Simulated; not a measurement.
Here is a calculation.

The input input.yaml:

```yaml
crystal:
  lattice:
    - [-1.4844496776, 1.4844496776, 1.4844496776]
    - [1.4844496776, -1.4844496776, 1.4844496776]
    - [1.4844496776, 1.4844496776, -1.4844496776]
  atoms:
    - { symbol: Cr, position: [0.0, 0.0, 0.0], spin: 3.0, spin_axis: [0.57735, 0.57735, 0.57735] }
kpoints:
  mp_grid: { grid: [9, 9, 9] }
  band_path:
    path:
      - [0.0, 0.0, 0.0]
      - [0.5, -0.5, 0.5]
      - [0.0, 0.0, 0.5]
      - [0.0, 0.0, 0.0]
      - [0.25, 0.25, 0.25]
      - [0.5, -0.5, 0.5]
    npoints: 12
scf:
  occupations: { method: gaussian, width: 0.1 }
hamiltonian:
  xc: pbe
  dispersion: d3bjatm
  pseudopotentials: { kind: all_electron, lapw: { basis_error: 0.001 } }
  hubbard:
    sites: [{ species: Cr, l: d, u_eff: 5 }]
    double_counting: fll
    projectors: atomic
magnetization:
  noncollinear: true
output:
  forces: true
  stress: true
  eigenvalues: true
  fatbands: true
  dos: { projected: true, de: 0.1, e_range: [-14, 6] }
  populations: true
  hubbard: {}
```

Potentials or basis: all-electron LAPW, scalar-relativistic.

The run is started by

```sh
$ dft run input.yaml --threads 2 --pin off --max-ram 6144MiB --backend cpu --events-out ev --progress --plain --runs-dir out
```

Q: Predict the net moment.

A: 4.58 μB per cell.

Q: Estimate the pressure.

A: 91.1 GPa.

Levels at the corners of the path, in eV from the Fermi level:
```
point  band 10  band 11  band 12  band 13  band 14  band 15  band 16  band 17  band 18  band 19
    Γ    -7.77    -4.48    -4.48    -4.48    -2.36    -2.36     3.37     3.37     3.37     5.02
    H    -9.05    -0.85    -0.85    -0.85     0.21     0.21     6.31     6.31     6.31     7.11
    N    -6.32    -2.34    -1.97    -1.53    -0.44     0.02     0.48     1.98     5.06     5.41
    Γ    -7.77    -4.48    -4.48    -4.48    -2.36    -2.36     3.37     3.37     3.37     5.02
    P    -6.49    -6.49    -1.90    -1.90     1.28     1.28     1.28     5.48     5.48     7.31
    H    -9.05    -0.85    -0.85    -0.85     0.21     0.21     6.31     6.31     6.31     7.11
```

Caveat: the magnetic state may not be the lowest; the pressure on the cell as given is tens of GPa; the k mesh is thin for a metal, which can move the energy by tens of meV per atom; pairwise dispersion overbinds metals, which lowers pressure and volume; the U is typed as a test and isn't derived for this compound. The state reached can hang on the start; a lower one may exist.

The run behind this took 43 s on 2 threads of Arm Neoverse V2, with a peak memory of 0.49 GiB. The host was shared with other jobs. The program was a development build.
